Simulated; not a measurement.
## CuPt (R-3m)

The calculation used DFT PBE, scalar-relativistic, plane waves, PAW.

Cutoff 420 eV; k points 18×18×18 on the computed 2-atom cell (Γ-centred); Gaussian smearing, width 0.10 eV; no spin polarisation.

The structure is relaxed at this level of theory with its symmetry kept. Whether it is the stable form of this composition wasn't checked.

```
CELL_PARAMETERS angstrom
1.37009 0.79102 4.31013
-1.37009 0.79102 4.31013
0.00000 -1.58204 4.31013
ATOMIC_POSITIONS crystal
Cu 0.00000 0.00000 0.00000
Pt 0.50000 0.50000 0.50000
```

Q: Formation energy from the elements' standard states (uncorrected)?

A: -0.156 eV/atom.

Q: Density of states at the Fermi level?

A: 0.82 states/eV per cell.

Q: Löwdin character within 0.5 eV of the Fermi level?

A: Pt 5d 63 %, Cu 3d 20 %, Cu 4s 8 %, unprojected 4 %.

Q: Bulk modulus?

A: 196 GPa.

Q: Its pressure derivative?

A: 5.3.

Q: Bader charges (e)?

A: Cu (1 in the cell) 0.31, Pt (1 in the cell) -0.31.

Spin-orbit coupling is left out, which matters for the bands of heavy elements.

Run times: 11 of the runs behind this needed 4.2 s to 2.2 min of wall time each (median 68 s), on one thread of Arm Neoverse V2 (where recorded). Some hosts were shared, and the program was a development build.
